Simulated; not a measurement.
InAs: an alloy series on one sublattice

InAs, P6_3mc, a = 4.365 Å, c = 7.173 Å. This isn't the usual stable structure of the compound. The program: PBE, PAW, 420 eV, Γ-centred 6×6×6 mesh on 12 atoms, Gaussian smearing 0.10 eV; no spin polarisation. Al replaces In on a share x of its sites in ordered cells of 12 atoms, relaxed within their symmetry; both ends keep this structure, and each row is the lowest of the orders tried at that x (1 to 2). The mixing energy is per mixed site over the two ends. Neither end has its usual structure, and against the stable forms the mixing energies would lie higher. A gap is open only at x = 0.50, 0.67, 0.83, 1.00; the other cells are metals at this level.

```tsv
x	mixing energy (meV/site)	V (Å³/atom)
0.000	0.0	29.591
0.167	8.5	28.436
0.500	9.9	26.263
0.667	2.7	25.271
0.833	?	?
1.000	0.0	23.502
```

Fit the regular-solution form ΔH = Ω x(1 − x), and V = the straight line between the end volumes + b x(1 − x), to the other rows and predict the missing row.

With w = x(1 − x): x = 0.167, w = 0.1391, ΔH/w = 61, excess volume -0.138; x = 0.500, w = 0.2500, ΔH/w = 40, excess volume -0.283; x = 0.667, w = 0.2221, ΔH/w = 12, excess volume -0.259. Least squares through zero (Σ w·y / Σ w²) gives Ω = 32.45 meV and b = -1.125 Å³. ΔH/w isn't constant, so Ω is only an average. At face value a random solution would unmix below Ω/2k_B = 190 K. The orders tried at one x differ by up to 47 meV/site, and taking the lowest tends to put Ω under a random alloy's. At x = 0.833, w = 0.1391: ΔH = 4.5 meV/site and V = 24.362 Å³/atom (computed 24.364). The run gave 7.6 meV/site, so the fit is 3.1 meV/site too low, within the rms miss on the fitted rows (3.6 meV/site): the form describes this series only roughly.

The computed energies at x = 0.167 and 0.833 differ by 0.9 meV/site, though both cells hold the same order with the two species exchanged: a skew, which a form symmetric in x can't hold.

Cost: 7 runs of about 73 core-minutes in all, on Arm Neoverse V1 (shared hosts).